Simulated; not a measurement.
The system is K2Se.

```
Se K
1.0
     0.00000    3.83800    3.83800
     3.83800    0.00000    3.83800
     3.83800    3.83800    0.00000
Se K
1 2
Direct
  0.00000 0.00000 0.00000
  0.75000 0.75000 0.75000
  0.25000 0.25000 0.25000
```

Base run:

- Program: an electronic-structure code
- Functional: PBEsol
- Potentials or basis: all-electron LAPW, scalar-relativistic
- Cutoff: 115 eV (chosen from the basis error)
- Basis error allowed: 0.002 eV/atom
- k mesh: 6 × 6 × 6
- Occupations: fermi-dirac, width 0.05 eV
- Spin: no spin polarisation

Its results: band gap on the k mesh 2.06 eV, indirect (least direct gap 2.19 eV); pressure -0.4 GPa.

Q: The run is repeated on the same cell with these changes: potentials or basis from all-electron LAPW, scalar-relativistic to all-electron LAPW, non-relativistic. What comes out?

A: Band gap on the k mesh 2.22 eV, indirect (least direct gap 2.35 eV); pressure -0.3 GPa.

Caveats: relativity is left out, which matters for the heavier elements (some runs).

Of two timed runs behind this (PBEsol band structure; inputs of 3 atoms), the shorter needed 3 s of wall time and the longer 4 s, on 2 threads of Intel Xeon 6975P-C (Granite Rapids). The hosts were shared with other jobs. The program was a development build.
